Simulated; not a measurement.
CuO:

```xyz
4
Lattice="1.9910 -2.1536 0.0000 1.9910 2.1536 0.0000 0.0000 0.0000 5.1559" Properties=species:S:1:pos:R:3 pbc="T T T"
Cu    0.9955   -1.0768    0.0000
Cu    0.9955    1.0768    2.5780
O     1.9910    0.0000    1.2890
O     1.9910    0.0000    3.8669
```

Measurements of this composition are mostly on another form, of space group No. 15.

```yaml
Program: an electronic-structure code
Task: single point
Functional: PBE
Potentials_or_basis: all-electron LAPW, scalar-relativistic
Cutoff: 439 eV (chosen from the basis error)
Basis_error_allowed: 0.001 eV/atom
k_mesh: 9 × 9 × 5
Occupations: fermi-dirac, width 0.05 eV
Spin: no spin polarisation
```

On this cell: pressure 1.4 GPa; largest force under 0.003 eV/Å; band gap on the k mesh none (metal or under the smearing width).

The same run follows on a disturbed copy (atoms moved at random, drawn with an rms of 0.05 Å):

```
CELL_PARAMETERS angstrom
1.99097 -2.15355 0.00000
1.99097 2.15355 0.00000
0.00000 0.00000 5.15593
ATOMIC_POSITIONS crystal
Cu 0.50139 0.99208 0.99690
Cu 0.99817 0.48870 0.49358
O 0.49427 0.50718 0.25213
O 0.50850 0.50044 0.74135
```

**Question.** What changes?

**Answer.** The energy (extrapolated to zero smearing) moves by +7.5 meV/atom; pressure 1.7 GPa; largest force 0.633 eV/Å; band gap on the k mesh none (metal or under the smearing width).

Forces on the atoms (eV/Å):
```
Cu   0.286  0.308 -0.093
Cu   0.194  0.074  0.258
O   -0.181 -0.309 -0.521
O   -0.299 -0.073  0.356
```

Stress tensor (GPa, compression positive):
```
 2.24 -0.89 -0.92
-0.89  1.19  0.39
-0.92  0.39  1.61
```

Caveats: the run has no spin polarisation; semilocal functionals often make such compounds metallic where correlation or magnetic order opens a gap, which also shifts bond lengths.

Of two timed runs behind this (PBE single point; inputs of 4 atoms), the shorter needed 26 s of wall time and the longer 2.6 min, on 2 threads of Arm Neoverse V2. Launch command: `dft run input.yaml --threads 2 --pin off --max-ram 6144MiB --backend cpu --events-out ev --progress --plain --runs-dir out`. The hosts were shared, so the times are rough. The program was a development build.
